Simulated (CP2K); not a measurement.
## YCu in CP2K: the effect of pseudo set

Crystal: YCu.

```
Y Cu
1.0
     3.45812    0.00000    0.00000
     0.00000    3.45812    0.00000
     0.00000    0.00000    3.45812
Y Cu
1 1
Direct
  0.00000 0.00000 0.00000
  0.50000 0.50000 0.50000
```

The cell comes from a database or a generator and needn't be the stable form of this composition.

Alike in all runs:

```yaml
Program: CP2K 2026.2
Task: single point
Functional: PBE
Density_cutoff: 6123 eV
k_mesh: 8 × 8 × 8
Occupations: fermi-dirac, width 0.05 eV
Spin: no spin polarisation
```

| pseudo set | pressure (GPa) |
| --- | --- |
| PBE | 1.9 |
| PADE | 0.7 |
| BLYP | 1.2 |
| SCAN | 2.3 |
| PBE0 | ? |

Question: What does the run with pseudo set PBE0 give?

Answer: Pressure 3.0 GPa.

Caveats: the basis of atomic orbitals isn't converged, which shifts pressures, moduli and gaps; the potentials were made for another functional, which shifts forces and pressure (some runs).

Cost: 5 timed runs behind this (PBE single point; inputs of 2 atoms) took 67 to 74 s of wall time each (median 70 s), on one thread of Arm Neoverse V2. Launch command: `OMP_NUM_THREADS=1 cp2k.psmp -i ycu_scf.inp -o ycu_scf.out`. The hosts were shared with other jobs.
